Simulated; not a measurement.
**MnCrSeS: do energies and stresses tell the same story?**

All numbers below come from DFT PBE, scalar-relativistic, plane waves, PAW.

Plane waves to 420 eV, a k mesh through Γ of 12×12×12 on the computed 4-atom cell and Gaussian smearing (0.10 eV); collinear spin from starting moments 4.36 3.55 0 0 μB.

Relaxed cell: R3m, a = 3.651 Å, b = 3.651 Å, c = 17.962 Å, α = 90.00°, β = 90.00°, γ = 120.00°, 4 atoms in the primitive cell. Whether it is the stable form of this composition wasn't checked.

Energies at zero smearing and pressures from the stress tensor, at volumes with shape and atoms relaxed:
| V (Å³/atom) | E − E(first) (meV/atom) | P (GPa) |
| --- | --- | --- |
| 16.245 | 0.00 | 4.61 |
| 16.763 | -10.85 | 2.12 |
| 17.281 | -14.10 | 0.00 |
| 17.800 | -11.01 | -1.84 |
| 18.318 | -2.33 | -3.41 |

Q: Check P = −dE/dV between neighbouring volumes, and get the bulk modulus from the pressures alone.

A: With 1 eV/Å³ = 160.2 GPa:
```json
{"middle V (Å³/atom)": "16.504", "−ΔE/ΔV (GPa)": "3.353", "mean P (GPa)": "3.365"}
{"middle V (Å³/atom)": "17.022", "−ΔE/ΔV (GPa)": "1.004", "mean P (GPa)": "1.057"}
{"middle V (Å³/atom)": "17.541", "−ΔE/ΔV (GPa)": "-0.953", "mean P (GPa)": "-0.921"}
{"middle V (Å³/atom)": "18.059", "−ΔE/ΔV (GPa)": "-2.683", "mean P (GPa)": "-2.624"}
```

The two differ by 0.06 GPa at most. The mean of two end pressures misses the average over a step by about ΔV² P″/12, up to 0.04 GPa here; with that taken off 0.04 GPa remains. The stress is the derivative of the free energy, not of the energy at zero smearing, and with free energies 0.01 GPa remains. The largest site moment goes from 3.81 to 4.09 μB along the series, which bends P(V). Around V = 17.281 Å³/atom, the two neighbours give B = −V ΔP/ΔV = 17.281 × 3.96 / 1.037 = 65.9 GPa, against B0 = 66.3 GPa from the Birch–Murnaghan fit of the energies.

Moments started parallel, and an antiferromagnetic order may lie lower.

Only this magnetic start was tried.

Cost: 6 runs of about 18 core-minutes in all, on AMD EPYC 9R45 (Zen 5) (shared hosts).